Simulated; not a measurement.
**Orbital-resolved density of states of Rb3AuO**

```
CELL_PARAMETERS angstrom
5.50100 0.00000 0.00000
0.00000 5.50100 0.00000
0.00000 0.00000 5.50100
ATOMIC_POSITIONS crystal
Rb 0.50000 0.50000 0.00000
Rb 0.00000 0.50000 0.50000
Rb 0.50000 0.00000 0.50000
Au 0.00000 0.00000 0.00000
O 0.50000 0.50000 0.50000
```

Atoms are numbered in the order listed.

The cell is COD entry 1510260, as deposited and not checked against the literature; nothing was relaxed.

Spin–orbit coupling is left out, though it moves levels of the heavy atoms by tenths of an eV or more.

These are results of an electronic-structure code, DFT, PBE, all-electron LAPW, scalar-relativistic, not measurements.

The runs use a Γ-centred 4×4×4 k mesh, Fermi–Dirac smearing of 0.02 eV, basis error target 0.5 meV/atom, no spin polarisation.

States per eV for one atom of each kind, in 0.4 eV bins named by their centres, from the valence-band top, projected on a minimal set of Löwdin-orthogonalised atomic shells; orbitals are real harmonics on the Cartesian axes, equal curves share a column, and empty bins are left out, as is all above 5.9 eV, near the top of the computed bands.

Au4 5d:

```
# E all dz2=dx2-y2 dxz=dyz=dxy
-11.4 0.03 0.00 0.01
-3.4 24.66 4.93 4.94
-3.0 0.16 0.04 0.02
-1.0 0.01 0.00 0.00
-0.6 0.01 0.00 0.00
1.0 0.01 0.00 0.00
1.4 0.01 0.00 0.00
1.8 0.01 0.00 0.00
3.8 0.01 0.00 0.00
4.2 0.02 0.00 0.00
4.6 0.02 0.00 0.01
5.0 0.01 0.00 0.00
5.4 0.01 0.00 0.00
```

Rb1 4p:

```
# E all pz px=py
-11.8 0.52 0.00 0.26
-11.4 7.70 0.38 3.66
-11.0 3.36 1.47 0.95
-10.6 3.11 2.92 0.09
-3.4 0.01 0.00 0.01
-3.0 0.03 0.00 0.02
-0.6 0.03 0.03 0.00
-0.2 0.04 0.04 0.00
1.0 0.02 0.01 0.00
1.4 0.01 0.00 0.00
1.8 0.01 0.00 0.00
```

O5 2p:

```
# E all pz=px=py
-11.4 0.06 0.02
-11.0 0.09 0.03
-10.6 0.07 0.02
-1.0 2.45 0.82
-0.6 6.02 2.01
-0.2 4.67 1.56
0.2 0.06 0.02
0.6 0.04 0.01
1.0 0.18 0.06
1.4 0.12 0.04
1.8 0.08 0.03
2.2 0.02 0.01
3.8 0.01 0.00
4.2 0.05 0.02
4.6 0.13 0.04
5.0 0.11 0.04
5.4 0.03 0.01
5.8 0.02 0.01
```

Rb1 5s:

```
# E all
-11.4 0.05
-10.6 0.01
-3.4 0.08
-3.0 0.20
-2.6 0.01
-1.0 0.08
-0.6 0.16
-0.2 0.03
0.2 0.01
0.6 0.15
1.0 0.58
1.4 0.48
1.8 0.40
2.2 0.16
2.6 0.03
3.4 0.05
3.8 0.11
4.2 0.27
4.6 0.39
5.0 0.34
5.4 0.13
5.8 0.09
```

Au4 6s:

```
# E all
-11.8 0.02
-11.4 0.04
-3.4 0.27
-3.0 3.37
-2.6 0.37
-1.0 0.02
-0.6 0.04
-0.2 0.01
0.6 0.02
1.0 0.18
1.4 0.06
1.8 0.04
2.2 0.01
3.8 0.02
4.2 0.06
4.6 0.04
5.0 0.11
5.4 0.04
5.8 0.09
```

Timing: the run behind this (5 atoms in its input) took 17 s of wall time on 2 threads (processor not recorded). The program was a development build.
